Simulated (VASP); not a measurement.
# TiSi (Amm2) in VASP: notebook

One crystal, TiSi, is run at these levels: PBE, r2SCAN, PBEsol; tasks: single point, relaxation of cell and atoms.

All numbers are computed with VASP 6.6.1; they aren't measurements. Logs are shortened: lines on timing, memory, paths and dates and some standing lists are left out, and cuts for length are marked.

## Step 1: The crystal as given

Symmetry: Amm2, No. 38, orthorhombic system. The conventional cell has a = 3.799 Å, b = 3.613 Å, c = 4.279 Å, α = 90.00°, β = 90.00°, γ = 90.00°. Ti (site symmetry mm2) has 8 Si at 2.62 to 2.90 Å and 4 Ti at 2.80 Å as nearest neighbours. Si (site symmetry mm2) has 8 Ti at 2.62 to 2.90 Å and 4 Si at 2.80 Å as nearest neighbours.

The cell comes from a database or a generator and needn't be the stable form of this composition.

## Step 2: Single point, PBE

File INCAR:

```
SYSTEM = TiSi
PREC = Accurate ; ENCUT = 450
EDIFF = 1E-7 ; ISMEAR = 0
SIGMA = 0.02 ; LREAL = .FALSE.
LASPH = .TRUE. ; NELM = 100
ALGO = Fast ; ISIF = 2
LWAVE = .FALSE. ; LCHARG = .FALSE.
GGA = PE ; NBANDS = 15
```

File KPOINTS:

```
Automatic mesh
0
G
  4 5 5
  0 0 0
```

File POSCAR:

```
TiSi
1.0
    3.7989490000      0.0000000000      0.0000000000
    0.0000000000      1.8066970000      2.1394810000
    0.0000000000     -1.8066970000      2.1394810000
Ti Si
1 1
Direct
    0.0000000000      0.0448360000      0.0448360000
    0.5000000000      0.5566640000      0.5566640000
```

Potentials or basis: VASP PAW PBE potentials, release 64 (Ti_sv_GW, Si_GW).

Command:

```console
$ cat potpaw_PBE.64/Ti_sv_GW/POTCAR potpaw_PBE.64/Si_GW/POTCAR > POTCAR
$ mpirun -np 1 vasp_std > vasp.out
```

OUTCAR:

```text
SYSTEM = TiSi
   PREC = Accurate
   ENCUT = 450
   EDIFF = 1E-7
   ISMEAR = 0
   LREAL = .FALSE.
   LASPH = .TRUE.
   NELM = 100
   ISIF = 2
   GGA = PE

 ion  position               nearest neighbor table
   1  0.000  0.045  0.045-   2 2.62   2 2.62   2 2.62   2 2.62   2 2.82   2 2.82   2 2.90   2 2.90

   2  0.500  0.557  0.557-   1 2.62   1 2.62   1 2.62   1 2.62   1 2.82   1 2.82   1 2.90   1 2.90

  LATTYP: Found a base centered orthorhombic cell.
 ALAT       =     3.6133940000
 B/A-ratio  =     1.1841946934
 C/A-ratio  =     1.0513519976

  Lattice vectors:

 A1 = (   0.0000000000,   1.8066970000,  -2.1394810000)
 A2 = (   0.0000000000,   1.8066970000,   2.1394810000)
 A3 = (   3.7989490000,   0.0000000000,   0.0000000000)

Analysis of symmetry for initial positions (statically):
=====================================================================
 Subroutine PRICEL returns:
 Original cell was already a primitive cell.

 Routine SETGRP: Setting up the symmetry group for a
 base centered orthorhombic supercell.

 Subroutine GETGRP returns: Found  4 space group operations
 (whereof  4 operations were pure point group operations)
 out of a pool of  8 trial point group operations.

The static configuration has the point symmetry C_2v.

Analysis of symmetry for dynamics (positions and initial velocities):
=====================================================================
 Subroutine PRICEL returns:
 Original cell was already a primitive cell.

 Routine SETGRP: Setting up the symmetry group for a
 base centered orthorhombic supercell.

 Subroutine GETGRP returns: Found  4 space group operations
 (whereof  4 operations were pure point group operations)
 out of a pool of  8 trial point group operations.

The dynamic configuration has the point symmetry C_2v.

 Subroutine INISYM returns: Found  4 space group operations
 (whereof  4 operations are pure point group operations),
 and found     1 'primitive' translations

----------------------------------------------------------------------------------------

                                     Primitive cell

  volume of cell :      29.3689

  direct lattice vectors                    reciprocal lattice vectors
     3.798949000  0.000000000  0.000000000     0.263230699  0.000000000  0.000000000
     0.000000000  1.806697000  2.139481000     0.000000000  0.276748121  0.233701538
     0.000000000 -1.806697000  2.139481000     0.000000000 -0.276748121  0.233701538

  length of vectors
     3.798949000  2.800273736  2.800273736     0.263230699  0.362223593  0.362223593

  position of ions in fractional coordinates (direct lattice)
     0.000000000  0.044836000  0.044836000
     0.500000000  0.556664000  0.556664000

  ion indices of the primitive-cell ions
   primitive index   ion index
                 1           1
                 2           2

----------------------------------------------------------------------------------------

 KPOINTS: Automatic mesh

Automatic generation of k-mesh.
 Grid dimensions read from file:
 generate k-points for:    4    5    5

 Generating k-lattice:

  Cartesian coordinates                     Fractional coordinates (reciprocal lattice)
     0.065807675  0.000000000  0.000000000     0.250000000  0.000000000  0.000000000
     0.000000000  0.055349624  0.046740308     0.000000000  0.200000000  0.000000000
     0.000000000 -0.055349624  0.046740308     0.000000000  0.000000000  0.200000000

  Length of vectors
     0.065807675  0.072444719  0.072444719

  Shift w.r.t. Gamma in fractional coordinates (k-lattice)
     0.000000000  0.000000000  0.000000000

 Subroutine IBZKPT returns following result:
 ===========================================

 Found     27 irreducible k-points:

 Following reciprocal coordinates:
            Coordinates               Weight
  0.000000  0.000000  0.000000      1.000000
  0.250000  0.000000  0.000000      2.000000
  0.500000  0.000000  0.000000      1.000000
  0.000000  0.200000  0.000000      4.000000
  0.250000  0.200000  0.000000      8.000000
[... 46 lines left out ...]
 cond. band min:       9.6521427968   @ k =   0.0000   0.4000   0.4000
 fundamental gap:      0.0448563607
 Fermi energy:         9.6114907443

 k-point     1 :       0.0000    0.0000    0.0000
  band No.  band energies     occupation
      1     -46.9621      2.00000
      2     -23.3618      2.00000
      3     -22.9748      2.00000
      4     -22.8711      2.00000
      5      -1.8769      2.00000
      6       7.3863      2.00000
      7       8.1704      2.00000
      8       8.6575      2.00000
      9      11.3698      0.00000
     10      12.0929      0.00000
     11      12.5469      0.00000
     12      14.9290      0.00000
     13      15.7832      0.00000
     14      16.1547      0.00000
     15      18.3012      0.00000

 k-point     2 :       0.2500    0.0000    0.0000
  band No.  band energies     occupation
      1     -46.9614      2.00000
      2     -23.3830      2.00000
      3     -22.9738      2.00000
      4     -22.8703      2.00000
      5      -1.3200      2.00000
      6       4.9891      2.00000
      7       8.7992      2.00000
      8       9.6806      0.00000
      9      10.7508      0.00000
     10      11.7520      0.00000
     11      12.5911      0.00000
     12      16.3668      0.00000
     13      16.6590      0.00000
     14      17.5103      0.00000
     15      17.7921      0.00000

 k-point     3 :       0.5000    0.0000    0.0000
  band No.  band energies     occupation
      1     -46.9607      2.00000
      2     -23.4041      2.00000
      3     -22.9728      2.00000
      4     -22.8695      2.00000
      5      -0.5104      2.00000
      6       3.3166      2.00000
      7       8.9531      2.00000
      8      10.3184      0.00000
      9      10.3578      0.00000
     10      11.4799      0.00000
     11      12.6393      0.00000
     12      16.8066      0.00000
     13      17.7404      0.00000
     14      18.1995      0.00000
     15      18.8144      0.00000
[... 343 lines left out ...]
 k-point    23 :       0.2500    0.4000    0.4000
  band No.  band energies     occupation
      1     -46.8455      2.00000
      2     -23.3650      2.00000
      3     -23.2941      2.00000
      4     -23.2609      2.00000
      5       3.0359      2.00000
      6       6.1928      2.00000
      7       7.3510      2.00000
      8       9.3122      2.00000
      9       9.6002      1.57711
     10      11.0851      0.00000
     11      11.5823      0.00000
     12      13.5528      0.00000
     13      14.6094      0.00000
     14      15.3991      0.00000
     15      17.1503      0.00000

 k-point    24 :       0.5000    0.4000    0.4000
  band No.  band energies     occupation
      1     -46.8449      2.00000
      2     -23.3626      2.00000
      3     -23.2923      2.00000
      4     -23.2749      2.00000
      5       3.3963      2.00000
      6       6.0104      2.00000
      7       6.7696      2.00000
      8       8.4762      2.00000
      9      11.1357      0.00000
     10      11.7967      0.00000
     11      12.0124      0.00000
     12      12.6847      0.00000
     13      14.9463      0.00000
     14      14.9494      0.00000
     15      16.4887      0.00000

 [... further k-points ...]
[... 5 lines left out ...]
  --------------------------------------------------------------------------------------
  -------------------------------------------------------------------------------------
  Total       -0.4805959      0.2088982      0.4900028      0.0000000      0.0000000      0.0000000
  in kB      -26.2182362     11.3961490     26.7314136      0.0000000      0.0000000      0.0000000
  external PRESSURE =       3.9697755 kB  Pullay stress =       0.0000000 kB

 VOLUME and BASIS-vectors are now :
 -----------------------------------------------------------------------------
  energy-cutoff  :      450.00
  volume of cell :       29.37
      direct lattice vectors                 reciprocal lattice vectors
     3.798949000  0.000000000  0.000000000     0.263230699  0.000000000  0.000000000
     0.000000000  1.806697000  2.139481000     0.000000000  0.276748121  0.233701538
     0.000000000 -1.806697000  2.139481000     0.000000000 -0.276748121  0.233701538

 POSITION                                       TOTAL-FORCE (eV/Angst)
 -----------------------------------------------------------------------------------
      0.00000      0.00000      0.19185         0.000000      0.000000      0.042545
      1.89947      0.00000      2.38194         0.000000      0.000000     -0.042545
 -----------------------------------------------------------------------------------
    total drift:                                0.000000     -0.000000      0.000316

  FREE ENERGIE OF THE ION-ELECTRON SYSTEM (eV)
  ---------------------------------------------------
  free  energy   TOTEN  =       -16.4663733891 eV

  energy  without entropy=      -16.4647928499  energy(sigma->0) =      -16.46558312
```

Wall time 37 s (1 thread of Intel Xeon Platinum 8488C (Sapphire Rapids), shared host); peak memory 0.14 GiB.

What came out:

- Free energy: -16.4664 eV
- Pressure: 0.4 GPa
- Largest force: 0.043 eV/Å
- Band gap on the k mesh: none (metal or under the smearing width)

Forces in eV/Å, atoms in the order of the input:
```
Ti   0.000  0.000  0.043
Si   0.000  0.000 -0.043
```

Stress tensor (GPa, compression positive):
```
-2.62  0.00  0.00
 0.00  1.14  0.00
 0.00  0.00  2.67
```

Caveat: the k mesh is coarse (spacing up to 0.46 Å⁻¹), so the values aren't converged; the cutoff is under 1.25 times the usual one of these potentials, so pressure, stress and relaxed cells hold a basis-set (Pulay) error.

## Step 3: Single point, PBE

File INCAR:

```
PREC     = Accurate       # precision mode
ENCUT    = 500            # plane-wave cutoff, eV
EDIFF    = 1E-6           # SCF threshold, eV
ISMEAR   = 0              # smearing method
SIGMA    = 0.02           # smearing width, eV
LREAL    = F              # projectors in reciprocal space
LASPH    = T              # aspherical terms in the spheres
NELM     = 100            # most SCF steps
ALGO     = Normal         # electronic algorithm
ISIF     = 2              # what is computed and relaxed
LWAVE    = F              # write WAVECAR
LCHARG   = F              # write CHGCAR
GGA      = PE             # functional
```

File KPOINTS:

```
Automatic mesh
0
Gamma
  4 5 5
```

POSCAR is that of step 2.

Potentials or basis: VASP PAW PBE potentials, release 64 (Ti_sv_GW, Si_GW).

Command:

```console
$ cat potpaw_PBE.64/Ti_sv_GW/POTCAR potpaw_PBE.64/Si_GW/POTCAR > POTCAR
$ mpirun -np 1 vasp_std > vasp.out
```

Wall time 9.3 s (1 thread of Intel Xeon Platinum 8488C (Sapphire Rapids), shared host); peak memory 0.14 GiB.

The run converged. Its results:

| Quantity | Value |
| --- | --- |
| Free energy | -16.4687 eV |
| Pressure | 0.0 GPa |
| Largest force | 0.042 eV/Å |
| Band gap on the k mesh | none (metal or under the smearing width) |

Forces on the atoms (eV/Å):
```
Ti   0.000  0.000  0.042
Si   0.000  0.000 -0.042
```

Stress tensor (GPa, compression positive):
```
-3.01  0.00  0.00
 0.00  0.76  0.00
 0.00  0.00  2.29
```

Levels at points of the mesh, in eV from the Fermi level:
```
           k point  band 5  band 6  band 7  band 8  band 9  band 10  band 11  band 12
(0.00, 0.00, 0.00)  -11.49   -2.23   -1.44   -0.95    1.76     2.48     2.94     5.32
(0.50, 0.00, 0.00)  -10.12   -6.30   -0.66    0.71    0.75     1.87     3.03     7.19
```

Caveat: the k mesh is coarse (spacing up to 0.46 Å⁻¹), so the values aren't converged.

## Step 4: Single point, PBE

Changes to INCAR since step 3:

```diff
@@ -13 +13,2 @@
 GGA      = PE             # functional
+NBANDS   = 15             # bands
```

File KPOINTS:

```
regular mesh
0
Gamma
  3 4 4
```

POSCAR is that of step 3.

Command:

```console
$ cat potpaw_PBE.64/Ti_sv_GW/POTCAR potpaw_PBE.64/Si_GW/POTCAR > POTCAR
$ mpirun -np 1 vasp_std > vasp.out
```

Run time: 7.6 s. Hardware: 1 thread of Intel Xeon Platinum 8488C (Sapphire Rapids), shared host; peak memory 0.14 GiB.

Results (log left out):

```yaml
Free_energy: -16.4790 eV
Pressure: -1.5 GPa
Largest_force: 0.014 eV/Å
Band_gap_on_the_k_mesh: none (metal or under the smearing width)
```

Forces on the atoms (eV/Å):
```
Ti   0.000  0.000 -0.014
Si   0.000  0.000  0.014
```

Stress tensor (GPa, compression positive):
```
-1.58  0.00  0.00
 0.00  4.89  0.00
 0.00  0.00 -7.85
```

Levels at points of the mesh, in eV from the Fermi level:
```
           k point  band 6  band 7  band 8  band 9  band 10  band 11
(0.00, 0.00, 0.00)   -2.41   -1.63   -1.13    1.58     2.27     2.76
(0.00, 0.50, 0.00)   -6.29   -2.85   -0.93    1.67     2.22     4.14
(0.00, 0.50, 0.50)   -3.82   -1.39   -1.30   -0.90    -0.30     2.87
```

Caveat: the k mesh is coarse (spacing up to 0.57 Å⁻¹), so the values aren't converged.

## Step 5: Relaxation of cell and atoms, r2SCAN

File INCAR:

```
  PREC = Accurate
  ENCUT = 600
  EDIFF = 1E-6
  ISMEAR = -1
  SIGMA = 0.05
  LREAL = False
  LASPH = True
  NELM = 80
  ALGO = Normal
  ISIF = 3
  LWAVE = False
  LCHARG = False
  METAGGA = R2SCAN
  LMIXTAU = True
  IBRION = 2
  NSW = 60
  EDIFFG = -0.01
```

File KPOINTS:

```
regular mesh
0
Gamma
  6 8 8
```

POSCAR is that of step 4.

Potentials or basis: VASP PAW PBE potentials, release 64 (Ti_sv, Si).

Command:

```console
$ cat potpaw_PBE.64/Ti_sv/POTCAR potpaw_PBE.64/Si/POTCAR > POTCAR
$ mpirun -np 1 vasp_std > vasp.out
```

Wall time 7.6 min (1 thread of Intel Xeon 6975P-C (Granite Rapids), shared host); peak memory 0.21 GiB.

The run converged. Its results:

* Free energy: -22.7836 eV
* Relaxed volume: 14.40 Å³/atom
* Relaxed cell: a = 3.821 Å, b = 2.755 Å, c = 2.755 Å, α = 83.46°, β = 90.00°, γ = 90.00°
* Space group after relaxing (to 0.05 Å): Cmmm (No. 65)
* Energy gained by relaxing: 6.7 meV/atom
* Ionic steps: 16
* Pressure after relaxing: 0.0 GPa
* Largest force after relaxing: 0.003 eV/Å
* Band gap on the k mesh: none (metal or under the smearing width)

Forces on the atoms (eV/Å):
```
Ti   0.000  0.000  0.003
Si   0.000  0.000 -0.003
```

Stress tensor (GPa, compression positive):
```
 0.09  0.00  0.00
 0.00  0.02  0.00
 0.00  0.00 -0.01
```

Step by step:
| step | energy change (eV) | largest force (eV/Å) | pressure (GPa) | volume (Å³) |
| --- | --- | --- | --- | --- |
| 1 | 0.0000 | 0.0414 | -1.23 | 29.37 |
| 2 | -0.0064 | 0.0463 | 0.52 | 28.89 |
| 3 | -0.0071 | 0.0494 | 1.35 | 28.69 |
| 4 | -0.0112 | 0.0493 | 0.51 | 28.78 |
| 5 | -0.0124 | 0.0474 | -0.30 | 28.87 |
| 6 | -0.0124 | 0.0477 | -0.26 | 28.86 |
| 7 | -0.0127 | 0.0417 | -0.03 | 28.79 |
| 8 | -0.0128 | 0.0351 | 0.35 | 28.72 |
| 9 | -0.0130 | 0.0246 | 0.20 | 28.75 |
| 10 | -0.0130 | 0.0145 | 0.02 | 28.79 |
| 11 | -0.0132 | 0.0115 | -0.01 | 28.80 |
| 12 | -0.0133 | 0.0043 | -0.08 | 28.83 |
| 13 | -0.0133 | 0.0035 | -0.07 | 28.83 |
| 14 | -0.0133 | 0.0027 | 0.05 | 28.79 |
| 15 | -0.0133 | 0.0030 | 0.07 | 28.80 |
| 16 | -0.0133 | 0.0031 | 0.04 | 28.81 |

Final structure:
```
Ti Si
1.0
     3.82150    0.00000    0.00000
     0.00000    1.83351    2.05577
     0.00000   -1.83351    2.05577
Ti Si
1 1
Direct
  0.00000 0.05049 0.05049
  0.50000 0.55101 0.55101
```

Levels at points of the mesh, in eV from the Fermi level:
| k point | band 5 | band 6 | band 7 | band 8 | band 9 | band 10 | band 11 | band 12 |
| --- | --- | --- | --- | --- | --- | --- | --- | --- |
| (0.00, 0.00, 0.00) | -12.68 | -2.72 | -2.19 | -1.50 | 1.88 | 2.48 | 3.42 | 5.64 |
| (0.50, 0.00, 0.00) | -11.31 | -7.11 | -1.19 | 0.49 | 0.84 | 1.75 | 3.49 | 7.03 |
| (0.00, 0.50, 0.00) | -8.23 | -6.98 | -3.23 | -0.91 | 1.79 | 2.60 | 4.42 | 4.79 |
| (0.50, 0.50, 0.00) | -8.52 | -5.49 | -3.05 | -1.93 | 1.43 | 1.98 | 2.14 | 3.43 |
| (0.00, 0.50, 0.50) | -6.02 | -3.99 | -2.18 | -1.34 | -0.94 | -0.51 | 3.05 | 3.20 |
| (0.50, 0.50, 0.50) | -5.17 | -4.13 | -3.95 | -2.98 | 2.31 | 2.33 | 2.87 | 4.29 |

Caveat: the PAW data sets were made with another functional, which shifts forces and pressure a little.

## Step 6: Single point, PBEsol

File INCAR:

```
SYSTEM = TiSi
  ALGO = Fast
  EDIFF = 1E-6
  ENCUT = 520
  GGA = PS
  ISIF = 2
  ISMEAR = -1
  LASPH = .TRUE.
  LCHARG = .FALSE.
  LREAL = .FALSE.
  LWAVE = .FALSE.
  NELM = 100
  PREC = Accurate
  SIGMA = 0.05
```

File KPOINTS:

```
k-points
0
G
  7 10 10
  0 0 0
```

POSCAR is that of step 5.

Potentials or basis: VASP PAW PBE potentials, release 64 (Ti_sv, Si).

Command:

```console
$ cat potpaw_PBE.64/Ti_sv/POTCAR potpaw_PBE.64/Si/POTCAR > POTCAR
$ mpirun -np 1 vasp_std > vasp.out
```

Wall time 68 s (1 thread of Intel Xeon Platinum 8488C (Sapphire Rapids), shared host); peak memory 0.17 GiB.

Results (log left out):

| Property | Result |
| --- | --- |
| Free energy | -15.3165 eV |
| Pressure | -4.4 GPa |
| Largest force | 0.042 eV/Å |
| Band gap on the k mesh | none (metal or under the smearing width) |

Forces in eV/Å, atoms in the order of the input:
```
Ti   0.000  0.000  0.042
Si   0.000  0.000 -0.042
```

Stress tensor (GPa, compression positive):
```
-3.68  0.00  0.00
 0.00 -4.14  0.00
 0.00  0.00 -5.42
```

Levels at points of the mesh, in eV from the Fermi level:
| k point | band 6 | band 7 | band 8 | band 9 | band 10 | band 11 |
| --- | --- | --- | --- | --- | --- | --- |
| (0.00, 0.00, 0.00) | -2.34 | -1.54 | -1.02 | 1.67 | 2.39 | 2.85 |
| (0.00, 0.50, 0.00) | -6.23 | -2.76 | -0.82 | 1.75 | 2.33 | 4.88 |
| (0.00, 0.50, 0.50) | -3.75 | -1.30 | -1.25 | -0.81 | -0.21 | 2.97 |

Caveat: the PAW data sets were made with another functional, which shifts forces and pressure a little.

## Step 7: The runs side by side

| task | level | potentials or basis | cell | k mesh | cutoff (eV) | smearing | ladder | mesh quality | gap on the mesh (eV) | pressure (GPa) | largest force (eV/Å) |
| --- | --- | --- | --- | --- | --- | --- | --- | --- | --- | --- | --- |
| single point | PBE | VASP PAW PBE potentials, release 64 (Ti_sv_GW, Si_GW) | as given | 4 × 5 × 5 | 450 | gaussian 0.02 eV | - | coarse | none | 0.4 | 0.04 |
| single point | PBE | VASP PAW PBE potentials, release 64 (Ti_sv_GW, Si_GW) | as given | 4 × 5 × 5 | 500 | gaussian 0.02 eV | - | coarse | none | 0.0 | 0.04 |
| single point | PBE | VASP PAW PBE potentials, release 64 (Ti_sv_GW, Si_GW) | as given | 3 × 4 × 4 | 500 | gaussian 0.02 eV | - | coarse | none | -1.5 | 0.01 |
| relaxation of cell and atoms | r2SCAN | VASP PAW PBE potentials, release 64 (Ti_sv, Si) | relaxed | 6 × 8 × 8 | 600 | fermi-dirac 0.05 eV | gaps | not flagged | none | 0.0 | - |
| single point | PBEsol | VASP PAW PBE potentials, release 64 (Ti_sv, Si) | as given | 7 × 10 × 10 | 520 | fermi-dirac 0.05 eV | - | not flagged | none | -4.4 | 0.04 |

Alike in all rows: no spin polarisation.

Caveats: some runs use coarse meshes; the PAW data sets were made with another functional, which shifts forces and pressure a little (some runs); the cutoff is under 1.25 times the usual one of these potentials, so pressure, stress and relaxed cells hold a basis-set (Pulay) error (some runs).

Total energies depend on the potentials used, so only differences within one code and one set of settings carry meaning.
